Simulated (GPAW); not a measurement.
# Zn (Fm-3m) in GPAW: equation of state

How stiff is Zn in PBEsol, and what volume does it want? The cell is scaled to several volumes.

Everything below comes from runs of GPAW 26.7.0. Logs are shortened: lines on timing, memory, paths and dates and some standing lists are left out, and cuts for length are marked. The log counts tension as positive stress, the text compression.

### 1 The structure

It takes space group Fm-3m (No. 225, cubic). The conventional cell has a = 3.930 Å, b = 3.930 Å, c = 3.930 Å, α = 90.00°, β = 90.00°, γ = 90.00°. Zn (site symmetry m-3m) is surrounded by 12 Zn at 2.78 Å.

This isn't the form of Zn at room conditions, which is hcp.

### 2 Equation of state, PBEsol

run.py reads:

```python
from ase import Atoms
from ase.eos import EquationOfState
from ase.io import Trajectory
from ase.units import GPa
from gpaw import GPAW, PW, setup_paths

setup_paths.insert(0, '.')

atoms = Atoms(['Zn'],
              cell=[[0.0, 1.964776, 1.964776],
                    [1.964776, 0.0, 1.964776],
                    [1.964776, 1.964776, 0.0]],
              scaled_positions=[[0.0, 0.0, 0.0]],
              pbc=True)

traj = Trajectory('eos.traj', 'w')
volumes, energies = [], []
for x in [0.94, 0.96, 0.98, 1.0, 1.02, 1.04, 1.06]:
    a = atoms.copy()
    a.set_cell(atoms.cell * x**(1 / 3), scale_atoms=True)
    calc = GPAW(mode=PW(600),
                xc='PBEsol',
                kpts={'size': (12, 12, 12), 'gamma': True},
                occupations={'name': 'fermi-dirac', 'width': 0.05},
                nbands=13,
                convergence={'density': 1e-05, 'energy': 1e-05},
                maxiter=150,
                txt=f'eos-{x:.2f}.txt')
    a.calc = calc
    energies.append(a.get_potential_energy(force_consistent=True))
    volumes.append(a.get_volume())
    p = -a.get_stress()[:3].mean() / GPa
    calc.write(f'eos-{x:.2f}.gpw')
    traj.write(a)
    print(f'{x:.2f} {volumes[-1]:10.4f} A^3 {energies[-1]:14.6f} eV {p:9.3f} GPa', flush=True)

v0, e0, B = EquationOfState(volumes, energies, eos='birchmurnaghan').fit()
print(f'V0 = {v0:.4f} A^3, E0 = {e0:.6f} eV, B0 = {B / GPa:.2f} GPa')
```

Potentials or basis: PAW data sets generated in the run's folder for this functional, pw.

Started as:

```sh
$ gpaw-setup -f PBEsol Zn
$ OMP_NUM_THREADS=1 python run.py
```

Log:

```text
__  _  _
 | _ |_)|_||  |
 |__||  | ||/\| - 26.7.0

Input parameters:
  mode=PW(ecut=600.0),
  convergence={'density': 1e-05, 'energy': 1e-05},
  kpts=MonkhorstPack(size=(12, 12, 12), gamma=True),
  maxiter=150,
  nbands=13,
  occupations=Occupations(name='fermi-dirac', width=0.05),
  xc=XC(name='PBEsol')

Diagonalizing LCAO Hamiltonian
Converting LCAO to pw mode

       Zn

Atoms  # Å, Bohr magnetons
|   | symbol |        x |        y |        z |    initial magnetic moments |
|---|--------|----------|----------|----------|-----------------------------|
| 0 |     Zn | 0.000000 | 0.000000 | 0.000000 | ( 0.0000,  0.0000,  0.0000) |

Unit cell  # Å
| periodic |        x |        y |        z |  lengths |    angles |
|----------|----------|----------|----------|----------|-----------|
|      yes | 0.000000 | 1.924667 | 1.924667 | 2.721891 | 60.000000 |
|      yes | 1.924667 | 0.000000 | 1.924667 | 2.721891 | 60.000000 |
|      yes | 1.924667 | 1.924667 | 0.000000 | 2.721891 | 60.000000 |

Number of symmetries: 48
Symmetry operations  # r_c * U_cc + t_c -> r_c
|    | kind |            matrix            |
|----|------|------------------------------|
|  0 |  σ   |  1, 0, 0,  1, 0,-1,  1,-1, 0 |
|  1 |  C2  |  1, 0, 0,  1,-1, 0,  1, 0,-1 |
|  2 |  E   |  1, 0, 0,  0, 1, 0,  0, 0, 1 |
|  3 |  σ   |  1, 0, 0,  0, 0, 1,  0, 1, 0 |
|  4 |  C4  |  1, 0,-1,  1, 0, 0,  1,-1, 0 |
|  5 |  S6  |  1, 0,-1,  1,-1, 0,  1, 0, 0 |
|  6 |  σ   |  1, 0,-1,  0, 1,-1,  0, 0,-1 |
|  7 |  C3  |  1, 0,-1,  0, 0,-1,  0, 1,-1 |
|  8 |  S6  |  1,-1, 0,  1, 0, 0,  1, 0,-1 |
|  9 |  C4  |  1,-1, 0,  1, 0,-1,  1, 0, 0 |
| 10 |  C3  |  1,-1, 0,  0,-1, 1,  0,-1, 0 |
| 11 |  σ   |  1,-1, 0,  0,-1, 0,  0,-1, 1 |
| 12 |  σ   |  0, 1, 0,  1, 0, 0,  0, 0, 1 |
| 13 |  C4  |  0, 1, 0,  0, 1,-1, -1, 1, 0 |
| 14 |  C3  |  0, 1, 0,  0, 0, 1,  1, 0, 0 |
| 15 |  S6  |  0, 1, 0, -1, 1, 0,  0, 1,-1 |
| 16 |  C2  |  0, 1,-1,  1, 0,-1,  0, 0,-1 |
| 17 |  σ   |  0, 1,-1,  0, 1, 0, -1, 1, 0 |
| 18 |  S4  |  0, 1,-1,  0, 0,-1,  1, 0,-1 |
| 19 |  C4  |  0, 1,-1, -1, 1, 0,  0, 1, 0 |
| 20 |  C3  |  0, 0, 1,  1, 0, 0,  0, 1, 0 |
| 21 |  σ   |  0, 0, 1,  0, 1, 0,  1, 0, 0 |
| 22 |  S6  |  0, 0, 1,  0,-1, 1, -1, 0, 1 |
| 23 |  C4  |  0, 0, 1, -1, 0, 1,  0,-1, 1 |
| 24 |  S4  |  0, 0,-1,  1, 0,-1,  0, 1,-1 |
| 25 |  C3  |  0, 0,-1,  0, 1,-1,  1, 0,-1 |
| 26 |  C2  |  0, 0,-1,  0,-1, 0, -1, 0, 0 |
| 27 |  S6  |  0, 0,-1, -1, 0, 0,  0,-1, 0 |
| 28 |  S4  |  0,-1, 1,  1,-1, 0,  0,-1, 0 |
| 29 |  C4  |  0,-1, 1,  0, 0, 1, -1, 0, 1 |
| 30 |  C2  |  0,-1, 1,  0,-1, 0,  1,-1, 0 |
| 31 |  σ   |  0,-1, 1, -1, 0, 1,  0, 0, 1 |
| 32 |  C3  |  0,-1, 0,  1,-1, 0,  0,-1, 1 |
| 33 |  S6  |  0,-1, 0,  0, 0,-1, -1, 0, 0 |
| 34 |  S4  |  0,-1, 0,  0,-1, 1,  1,-1, 0 |
| 35 |  C2  |  0,-1, 0, -1, 0, 0,  0, 0,-1 |
| 36 |  C2  | -1, 1, 0,  0, 1, 0,  0, 1,-1 |
| 37 |  S6  | -1, 1, 0,  0, 1,-1,  0, 1, 0 |
| 38 |  S4  | -1, 1, 0, -1, 0, 1, -1, 0, 0 |
| 39 |  C3  | -1, 1, 0, -1, 0, 0, -1, 0, 1 |
| 40 |  S6  | -1, 0, 1,  0, 0, 1,  0,-1, 1 |
| 41 |  C2  | -1, 0, 1,  0,-1, 1,  0, 0, 1 |
| 42 |  C3  | -1, 0, 1, -1, 1, 0, -1, 0, 0 |
| 43 |  S4  | -1, 0, 1, -1, 0, 0, -1, 1, 0 |
| 44 |  C2  | -1, 0, 0,  0, 0,-1,  0,-1, 0 |
| 45 |  i   | -1, 0, 0,  0,-1, 0,  0, 0,-1 |
| 46 |  σ   | -1, 0, 0, -1, 1, 0, -1, 0, 1 |
| 47 |  C2  | -1, 0, 0, -1, 0, 1, -1, 1, 0 |

BZ-sampling:
  Number of BZ points: 1728
  Number of IBZ points: 72

  Monkhorst-Pack size: [12, 12, 12]
  Monkhorst-Pack shift: [0.041666666666666664, 0.041666666666666664, 0.041666666666666664]

K-points  # in reciprocal-cell coordinates
|     |                                coordinates |     weight |
|-----|--------------------------------------------|------------|
|   0 | ( -0.00000000,  -0.00000000,  -0.00000000) | 0.00057870 |
|   1 | (  0.08333333,   0.08333333,  -0.00000000) | 0.00347222 |
|   2 | (  0.08333333,   0.08333333,   0.08333333) | 0.00462963 |
|   3 | (  0.16666667,   0.08333333,   0.08333333) | 0.00694444 |
|   4 | (  0.16666667,   0.16666667,  -0.00000000) | 0.00347222 |
|   5 | (  0.16666667,   0.16666667,   0.08333333) | 0.01388889 |
|   6 | (  0.16666667,   0.16666667,   0.16666667) | 0.00462963 |
|   7 | (  0.25000000,   0.16666667,   0.08333333) | 0.01388889 |
|   8 | (  0.25000000,   0.16666667,   0.16666667) | 0.01388889 |
|   9 | (  0.25000000,   0.25000000,  -0.00000000) | 0.00347222 |
| ... |                                            |            |
|  71 | (  0.50000000,   0.50000000,   0.50000000) | 0.00231481 |

Plane wave coefficients: 531
Cutoff: 600.0 eV

Spin-components: 1 (collinear spins)
Bands:           13
Projectors:      6
Spin-degeneracy: 2
Datatype:        complex128

Parallelization:
  kpt:    1
  domain: 1
  band:   1

Density:
  Valence electrons: 12.0
  Components: 1
  Grid points: [16 16 16]
  Charge: 0.0  # |e|

Potential:
  Grid points: [16 16 16]

species:
  Zn:
    name:    Zinc
    Z:       30.0
    valence: 12
    core:    18
    charge:  0.0  # [|e|]
    compensation charges:
      type: gauss
      rc: 0.37  # [Å]
      lmax: 2
    cutoffs:
      filter: 2.14  # [Å]
      core: 2.28  # [Å]
    projectors
    | kind |    occ | energy [eV] | rcut [Å] |
    |------|--------|-------------|----------|
    |   4s |  2.000 |      -5.996 |    1.286 |
    |   4p |  0.000 |      -1.076 |    1.270 |
    |   3d | 10.000 |     -10.170 |    1.180 |
    |    s |        |      21.215 |    1.286 |
    |    p |        |      26.135 |    1.270 |
    |    d |        |      17.041 |    1.180 |

    Using partial waves for Zn as LCAO basis

Reference energy: -48822.745610  # eV

eigensolver:
  PPCG
  Converge bands: occupied
  niter=2

density mixing:
  MSR1-Mixer
  Pratt-step length: 0.05
  Maximum mixing coefficient: 0.75
  Old densities: 10
  SVD Regularization: 0.005
  Good broyden scale: 1.0
  Trust region scale: 1.0
  Backstep threshold: 4.0
  History deletion threshold: 6.0
  Fourier metric: weight=20.0, sigma=0.015

occupation numbers:
  Fermi-Dirac:
    width: 0.0500  # eV

poisson solver:
  ecut: 4800.0  # eV

xc functional:
  name: PBEsol with 2 nearest neighbor stencil

convergence criteria:
- Maximum integral of absolute [dens]ity change: 1e-05 electrons / valence electron
- Maximum [total energy] change in last 3 cyles: 1e-05 eV / valence electron
- Maximum integral of absolute [eigenst]ate change: 4e-08 eV^2 / valence electron
maximum number of iterations: 150

SCF iterations
|iter     | |      energy | eigst |  dens |
|---------|-|-------------|-------|-------|
|iter:   1| |   -1.736972 | -0.05 |       |
|iter:   2| |   -1.705042 | -3.06 | -1.38 |
|iter:   3| |   -1.630031 | -1.95 | -1.43 |
|iter:   4| |   -1.631945 | -3.44 | -1.91 |
|iter:   5| |   -1.632622 | -3.52 | -2.23 |
|iter:   6| |   -1.632650 | -5.55 | -3.79 |
|iter:   7| |   -1.632655c| -5.93 | -3.79 |
|iter:   8| |   -1.632655c| -8.31c| -4.78 |
|iter:   9| |   -1.632655c| -9.04c| -5.22c|

Converged in 9 steps
Energy contributions relative to reference atoms: (reference = -48822.745610)

Energy contributions:
  Kinetic:          -2.314064
  Coulomb:           4.048388
  Zero:             -0.034922
  External:          0.000000
  Xc:               -3.330679
  Entropy:          -0.002757
  Spinorbit:         0.000000
  ----------------------------
  Free energy:      -1.634034
  Extrapolated:     -1.632655

dipole moment: (-7.422092, -7.422092, -7.422092)  # |e|*Ang

Fermi level: 7.092
Eigenvalues  # (at kpt = [-0.000, -0.000, -0.000])
| band index |      eig [eV] | occ [0-2] |
|------------|---------------|-----------|
|          0 |        -3.717 |     2.000 |
|          1 |        -0.590 |     2.000 |
|          2 |        -0.590 |     2.000 |
|          3 |        -0.590 |     2.000 |
|          4 |        -0.163 |     2.000 |
|          5 |        -0.163 |     2.000 |
|          6 |        26.210 |     0.000 |
|          7 |        26.210 |     0.000 |
|          8 |        26.210 |     0.000 |
|          9 |        26.271 |     0.000 |
|         10 |        28.657 |     0.000 |
|         11 |        28.657 |     0.000 |
|         12 |        28.657 |     0.000 |

No gap
No difference between direct/indirect transitions

Stress tensor  # eV/Ang^3
|        x |         y |         z |
|----------|-----------|-----------|
| 0.007057 |  0.000000 |  0.000000 |
| 0.000000 |  0.007057 | -0.000000 |
| 0.000000 | -0.000000 |  0.007057 |

# Writing to eos-0.94.gpw (mode='')
```

Wall time 57 s (1 thread of Arm Neoverse V2, shared host); peak memory 0.18 GiB.

What came out:

```yaml
Equilibrium_volume: "14.07 Å³/atom (rough: see the caveat)"
Bulk_modulus: 87 GPa (rough)
```

Energy against volume, from the lowest point:
| volume (Å³/atom) | energy (meV/atom) |
| --- | --- |
| 14.259 | 0.00 |
| 14.563 | 3.65 |
| 14.866 | 10.16 |
| 15.169 | 19.18 |
| 15.473 | 30.37 |
| 15.776 | 43.47 |
| 16.080 | 58.22 |

Caveat: the minimum lies near or beyond the end of the volumes run.
